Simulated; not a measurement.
# K3NbO8, a database entry at a rescaled volume

```
Nb O K
1.0
    -3.42609    3.42609    3.92437
     3.42609   -3.42609    3.92437
     3.42609    3.42609   -3.92437
Nb O K
1 8 3
Direct
  0.00000 0.00000 0.00000
  0.66945 0.66945 0.72062
  0.33055 0.05117 0.00000
  0.94883 0.94883 0.27938
  0.05117 0.33055 0.00000
  0.76732 0.76732 0.57304
  0.23268 0.80572 0.00000
  0.19428 0.19428 0.42696
  0.80572 0.23268 0.00000
  0.75000 0.25000 0.50000
  0.25000 0.75000 0.50000
  0.50000 0.50000 0.00000
```

Level: r2SCAN, no spin polarisation; 500 eV; 5×5×5 Γ-centred mesh; cold occupations (width 0.1478 eV); the program, fixed geometry.

**Question.** Is it stable against the elements?

**Answer.** -1.53 eV an atom against the elements' usual phases (free molecules for gases, crystals otherwise, with no correction for O₂ or N₂), so it is bound against them; other compounds may still compete. Relaxing would lower it.

**Question.** Where is the largest force?

**Answer.** The largest is on O6 (and as large on other atoms): 0.92 eV/Å, components (0.43, 0.43, -0.70). It makes 13° with the line to a nearest neighbour, O2 at 1.53 Å, pointing towards it.

**Question.** What is the character of the valence top and the conduction bottom?

**Answer.** Within 0.7 eV of the edges, the states project mainly on O p (98 %) below the gap and on O p (46 %) and Nb d (39 %) above it.

**Question.** Metal or insulator? Give the gap.

**Answer.** The gap is 3.33 eV, indirect (the least direct gap found is 3.47 eV).

Origin: a database entry at a rescaled volume.

The run behind this (12 atoms in its input) took 39 s of wall time on one thread (processor not recorded). The program was a development build.
